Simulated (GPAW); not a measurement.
Runs of GPAW 26.7.0 on ZnS (Wurtzite-2H). It takes space group P6_3mc (No. 186, hexagonal). The conventional cell has a = 3.811 Å, b = 3.811 Å, c = 6.234 Å, α = 90.00°, β = 90.00°, γ = 120.00°. Zn (site symmetry 3m) is surrounded by 4 S at 2.31 to 2.40 Å. S (site symmetry 3m) is surrounded by 4 Zn at 2.31 to 2.40 Å. 

| task | level | potentials or basis | cell | k mesh | cutoff (eV) | maxiter | hybrids on these orbitals | oneshot functional | band path | band points | other keys | gap on the mesh (eV) | pressure (GPa) | largest force (eV/Å) |
| --- | --- | --- | --- | --- | --- | --- | --- | --- | --- | --- | --- | --- | --- | --- |
| one-shot levels of the hybrid HSE06 | PBE | GPAW PAW data sets (gpaw-data 1.2.1), pw | as given | 5 × 5 × 3 | 500 | 150 | ["HSE06", "HSE03", "YS-PBE0"] | HSE06 | - | - | - | 2.24 | 2.3 | 0.33 |
| single point | PBE | GPAW PAW data sets (gpaw-data 1.2.1), pw | as given | 13 × 13 × 7 | 600 | 50 | - | - | - | - | several, not listed | 2.24 | 2.4 | 0.33 |
| band structure | vdW-DF-cx | GPAW PAW data sets (gpaw-data 1.2.1), pw | as given | 6 × 6 × 3 | 600 | 150 | - | - | GMKGALHA,LM,KH | 100 | - | 2.24 | - | 0.34 |
| relaxation of cell and atoms | BP86 | PAW data sets generated in the run's folder for this functional, pw | relaxed to -1 GPa | 6 × 6 × 3 | 600 | 150 | - | - | - | - | - | (a) | -1.0 | 0.02 |

Alike in all rows: no spin polarisation; smearing fermi-dirac 0.05 eV.

Question: Estimate the missing entries.

Answer: (a) 1.96.

Caveats: the cutoff is short for stress and forces, so pressures can be off by a GPa or more (some runs); energy and the plain gap are those of the semilocal run (some runs); the hybrids' values are one shot on its orbitals and mesh (some runs); an odd mesh through Γ misses points on the zone boundary, where band edges often lie (some runs); the PAW data sets were made with another functional, which shifts forces and pressure a little (some runs); the real-space grid changes only in steps as the cell moves (some runs).

Time and hardware: 4 timed runs behind this (inputs of 4 atoms) took 79 s to 7.5 min of wall time each, on one thread of AMD EPYC 7B13 (Zen 3) or AMD EPYC 9R45 (Zen 5). Of these: vdW-DF-cx band structure, 79 s; PBE single point, 2.7 min; BP86 cell relaxation, 4.4 min. Each time covers all that its run computed. The hosts were shared, so the times are rough.
